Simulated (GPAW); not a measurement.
# Sn2Ir in GPAW: convergence with k mesh

The system is Sn2Ir.

```
CELL_PARAMETERS angstrom
0.00000 3.16900 3.16900
3.16900 0.00000 3.16900
3.16900 3.16900 0.00000
ATOMIC_POSITIONS crystal
Ir 0.00000 0.00000 0.00000
Sn 0.75000 0.75000 0.75000
Sn 0.25000 0.25000 0.25000
```

* Program: GPAW 26.7.0
* Task: Fermi surface
* Functional: PBEsol
* Potentials or basis: PAW data sets generated in the run's folder for this functional
* Cutoff: 450 eV
* Basis: pw
* k mesh: 2 × 2 × 2
* Occupations: fermi-dirac, width 0.05 eV
* Spin: no spin polarisation

These are the settings of the first run; the series varies k mesh, with any setting tied to it.

Hardware: 1 thread of Arm Neoverse V1, on a shared host.

```csv
k mesh,"energy less the tightest run, at zero smearing (meV/atom)",pressure (GPa),SCF cycles,CPU time (s),peak memory (GiB)
2 × 2 × 2,109.63,-4.29,10,20,0.18
3 × 3 × 3,41.70,-3.11,11,29,0.19
4 × 4 × 4,17.15,-3.11,11,34,0.2
5 × 5 × 5,0.42,-1.54,10,48,0.21
6 × 6 × 6,-5.12,-1.89,10,70,0.24
7 × 7 × 7,-7.74,-2.16,10,97,0.27
8 × 8 × 8,0.00,-1.88,10,110,0.29
```

Not settled before the last step: the energy (to 1 meV/atom), the pressure (to 0.1 GPa). Meshes of other sizes hit other points, so gaps and Fermi surfaces needn't settle smoothly. The tightest run that finished is the yardstick and may itself not be fully converged.

Caveat, for the tightest run too: the cutoff is short for stress and forces, so pressures can be off by a GPa or more. The run has no spin-orbit coupling, so splittings on Ir are missing.
